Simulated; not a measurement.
**Orbital-resolved density of states of YAu**

```
CELL_PARAMETERS angstrom
3.58665 0.00000 0.00000
0.00000 3.58665 0.00000
0.00000 0.00000 3.58665
ATOMIC_POSITIONS crystal
Y 0.50000 0.50000 0.50000
Au 0.00000 0.00000 0.00000
```

Atom numbers follow the list: Y1, Au2.

Structure from Materials Project entry mp-11261 (possibly hypothetical), not relaxed further.

No spin–orbit coupling, which matters for the heavy atoms here.

Theory: DFT, PBE, all-electron LAPW, scalar-relativistic.

Settings: a Γ-centred 10×10×10 k mesh, Fermi–Dirac smearing of 0.03 eV, basis error target 0.25 meV/atom, no spin polarisation.

States per eV for one atom of each kind, in 0.4 eV bins named by their centres, from the Fermi level, projected on a minimal set of Löwdin-orthogonalised atomic shells; orbitals are real harmonics on the Cartesian axes, equal curves share a column, and empty bins are left out, as is all above 3.9 eV, near the top of the computed bands.

Y1 4d:

```
# E all dz2=dx2-y2 dxz=dyz=dxy
-6.3 0.01 0.00 0.00
-5.9 0.06 0.00 0.02
-5.5 0.48 0.06 0.12
-5.1 0.55 0.12 0.10
-4.7 0.48 0.06 0.12
-4.3 0.23 0.02 0.06
-3.9 0.13 0.02 0.03
-3.5 0.17 0.01 0.05
-3.1 0.29 0.01 0.09
-2.7 0.15 0.01 0.04
-2.3 0.07 0.02 0.01
-1.9 0.09 0.04 0.01
-1.5 0.28 0.06 0.06
-1.1 0.68 0.09 0.17
-0.7 0.87 0.11 0.21
-0.3 0.73 0.11 0.17
0.1 0.86 0.20 0.16
0.5 2.27 0.84 0.20
0.9 0.92 0.39 0.05
1.3 1.66 0.41 0.28
1.7 1.61 0.41 0.26
2.1 1.53 0.21 0.37
2.5 1.19 0.13 0.31
2.9 0.83 0.09 0.22
3.3 1.29 0.22 0.29
3.7 2.90 0.25 0.80
```

Au2 5d:

```
# E all dz2=dx2-y2 dxz=dyz=dxy
-6.3 0.02 0.01 0.00
-5.9 0.15 0.05 0.01
-5.5 2.19 0.66 0.29
-5.1 5.46 1.22 1.01
-4.7 8.38 0.75 2.29
-4.3 4.72 0.83 1.02
-3.9 1.42 0.63 0.05
-3.5 0.46 0.20 0.02
-3.1 0.54 0.26 0.01
-2.7 0.12 0.06 0.00
-2.3 0.03 0.01 0.00
-1.9 0.03 0.01 0.00
-1.5 0.05 0.01 0.01
-1.1 0.08 0.03 0.01
-0.7 0.12 0.04 0.01
-0.3 0.11 0.04 0.01
0.1 0.09 0.04 0.00
0.5 0.18 0.08 0.01
0.9 0.09 0.04 0.00
1.3 0.07 0.01 0.02
1.7 0.07 0.00 0.02
2.1 0.06 0.00 0.02
2.5 0.05 0.00 0.02
2.9 0.06 0.00 0.02
3.3 0.09 0.00 0.03
3.7 0.16 0.00 0.05
```

Y1 5s:

```
# E all
-7.1 0.06
-6.7 0.10
-6.3 0.13
-5.9 0.17
-5.5 0.21
-5.1 0.15
-4.7 0.03
-4.3 0.07
-3.9 0.08
-3.5 0.08
-3.1 0.04
-2.7 0.02
-2.3 0.04
-1.9 0.08
-1.5 0.13
-1.1 0.22
-0.7 0.28
-0.3 0.18
0.1 0.06
0.5 0.02
1.3 0.07
1.7 0.07
2.1 0.12
2.5 0.11
2.9 0.11
3.3 0.11
3.7 0.06
```

Au2 6s:

```
# E all
-7.1 0.05
-6.7 0.09
-6.3 0.14
-5.9 0.26
-5.5 0.58
-5.1 0.16
-4.7 0.08
-4.3 0.22
-3.9 0.17
-3.5 0.27
-3.1 0.39
-2.7 0.11
-2.3 0.03
-1.9 0.02
-1.5 0.03
-1.1 0.04
-0.7 0.04
-0.3 0.04
0.1 0.03
0.5 0.05
0.9 0.03
1.3 0.07
1.7 0.04
2.1 0.06
2.5 0.09
2.9 0.05
3.3 0.04
3.7 0.04
```

Time and hardware: the run behind this (2 atoms in its input) took 16 s of wall time on one thread (processor not recorded). Command: `dft run input.yaml --threads 1 --pin off --max-ram 2048MiB --backend cpu --events-out ev --progress --plain --runs-dir out`. The program was a development build.
